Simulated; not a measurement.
## InRh: computed properties

Computed with an electronic-structure code, DFT PBE, scalar-relativistic, plane waves, PAW.

Plane waves to 420 eV, a k mesh through Γ of 14×14×14 on the computed 2-atom cell and Gaussian smearing (0.10 eV); no spin polarisation.

The structure is relaxed at this level of theory with its symmetry kept. Whether it is the stable form of this composition wasn't checked.

```
CELL_PARAMETERS angstrom
3.23703 0.00000 0.00000
0.00000 3.23703 0.00000
0.00000 0.00000 3.23703
ATOMIC_POSITIONS crystal
In 0.50000 0.50000 0.50000
Rh 0.00000 0.00000 0.00000
```

| Quantity | Value |
| --- | --- |
| Space group | Pm-3m (No. 221) |
| Volume per atom | 16.96 Å³ |
| Formation energy from the elements' standard states (uncorrected) | -0.395 eV/atom |
| Kohn–Sham band gap | none (metal) |
| Density of states at the Fermi level | 1.05 states/eV per cell |
| Löwdin character within 0.5 eV of the Fermi level | Rh 4d 65 %, In 5p 25 % |
| Bader charges (e) | In (1 in the cell) 0.64, Rh (1 in the cell) -0.64 |

Cost: 1 run of about 0.34 core-minutes, on Arm Neoverse V2 (shared hosts).